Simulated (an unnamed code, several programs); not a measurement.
RbAlF4 (started from an entry of an open crystallographic database), relaxed with PBE in the unnamed code (plane waves, PAW): space group P4/mmm (No. 123), tetragonal; conventional cell a = 3.719 Å, c = 6.406 Å, 14.77 Å³ an atom. Rb has 8 F at 2.99 Å; Al has 6 F at 1.78–1.86 Å; F has 2 Al at 1.86 Å; F has 1 Al at 1.78 Å and 4 Rb at 2.99 Å. The cell was then scaled with its shape and fractional coordinates held, which makes it stiffer than a relaxed compression. The values are computed, spin-unpolarised, and not measurements.

```
V (Å³/atom)  E (meV/atom)
     13.883         14.30
     14.327          3.42
     14.770          0.00
     15.656         11.38
```

Q: Pass a cubic E = c₀ + c₁u + c₂u² + c₃u³, with u = V − 14.659 Å³, through these points.

A: c₀ = 0.22, c₁ = -3.800, c₂ = 16.983, c₃ = -1.9454 (meV and Å³).

Q: Where is the minimum, and what bulk modulus follows?

A: dE/du = 0 at u = +0.114, so V₀ = 14.77 Å³. B = V₀ d²E/dV² = 14.77 × (2c₂ + 6c₃u) = 14.77 × 32.634 = 482 meV/Å³, and 1 meV/Å³ is 0.16022 GPa: 77 GPa. A third-order Birch-Murnaghan fit to all five points gives 14.77 Å³ and 77 GPa.

Q: Predict the energy and the pressure at the withheld volume, 15.213 Å³.

A: With u = +0.554: E ≈ 3.00 meV and P = −dE/dV ≈ -2.12 GPa. The run gives 2.95 meV and, from its stress, -2.11 GPa.

Run times: 5 of the runs behind this (PBE single point; inputs of 6 atoms) took 1.7 to 1.9 s of wall time each (median 1.8 s), on 2 threads of Arm Neoverse V2. Launch command: `dft run input.yaml --threads 2 --pin off --max-ram 3686MiB --backend cpu --events-out ev --progress --plain --runs-dir out`. The hosts were shared with other jobs. The unnamed code was a development build.
